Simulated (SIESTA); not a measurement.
Mg3Si:

```
Si Mg
1.0
     3.12725    0.00000    0.00000
     0.00000    4.93519    0.00000
     0.00000    0.00000    5.19634
Si Mg
1 3
Direct
  0.50000 0.00000 0.16437
  0.50000 0.50000 0.84138
  0.00000 0.50000 0.32648
  0.00000 0.00000 0.66778
```

The cell comes from a database or a generator and needn't be the stable form of this composition.

Base run:

- Program: SIESTA 5.4.2
- Functional: PBEsol
- Potentials or basis: PseudoDojo 0.4 standard (PBEsol files)
- Basis: TZDP (energy shift 0.003 Ry; two zetas on semicore shells)
- Grid cutoff: 800 Ry
- Energy shift: 0.003 Ry
- k mesh: 9 × 6 × 5
- Occupations: fermi-dirac, width 0.05 eV
- Spin: no spin polarisation

Its results: band gap on the k mesh none (metal or under the smearing width); pressure -0.5 GPa; largest force 0.055 eV/Å.

Task: The run is repeated on the same cell with these changes: basis from TZDP (energy shift 0.003 Ry; two zetas on semicore shells) to SZP (energy shift 0.003 Ry). What comes out?

Result: Band gap on the k mesh none (metal or under the smearing width); pressure 1.7 GPa; largest force 0.051 eV/Å.

Caveats: the basis of atomic orbitals isn't converged, which shifts pressures, moduli and gaps.

Of two timed runs behind this (PBEsol band structure; inputs of 4 atoms), the shorter took 52 s of wall time and the longer 1.8 min, on one thread of Arm Neoverse V1. Launch command: `siesta Mg3Si.fdf > Mg3Si.out 2>&1`. The hosts were shared, so the times are rough.
